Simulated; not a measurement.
A run of the program:

The input input.yaml:

```yaml
crystal:
  lattice:
    - [3.749573, 0.0, 0.0]
    - [0.0, 3.749573, 0.0]
    - [0.0, 0.0, 3.022894]
  atoms:
    - { symbol: Ca, position: [0.0, 0.0, 0.5] }
    - { symbol: F, position: [0.5, 0.0, 0.0] }
    - { symbol: F, position: [0.0, 0.5, 0.0] }
hamiltonian:
  xc: pbesol
  pseudopotentials: { kind: paw }
kpoints:
  mp_grid: { grid: [7, 7, 9] }
  band_path:
    path:
      - [[0.0, 0.0, 0.0], [0.0, 0.5, 0.0], [0.5, 0.5, 0.0], [0.0, 0.0, 0.0], [0.0, 0.0, 0.5], [0.0, 0.5, 0.5], [0.5, 0.5, 0.5], [0.0, 0.0, 0.5]]
      - [[0.0, 0.5, 0.0], [0.0, 0.5, 0.5]]
      - [[0.5, 0.5, 0.0], [0.5, 0.5, 0.5]]
    npoints: 14
scf:
  occupations: { method: fermi_dirac, width: 0.05 }
  n_extra_bands: 7
output:
  forces: true
  stress: true
  eigenvalues: true
  fatbands: false
  write_density: true
  write_potential: true
  elf: true
  volumetric_format: npy
```

Potentials or basis: built-in PAW.

The run is started by

```console
$ dft run input.yaml --threads 2 --pin off --max-ram 5632MiB --backend cpu --events-out ev --progress --plain --runs-dir out
```

Hardware: 2 threads of Intel(R) Xeon(R) Processor @ 2.70GHz (shared host).

Estimate the wall time of this run.

It took 3.1 s on 2 threads of Intel(R) Xeon(R) Processor @ 2.70GHz, with other jobs on the host, peak memory 0.34 GiB. Counts: scf iterations 6, plane waves 819, k points 50, bands 19.
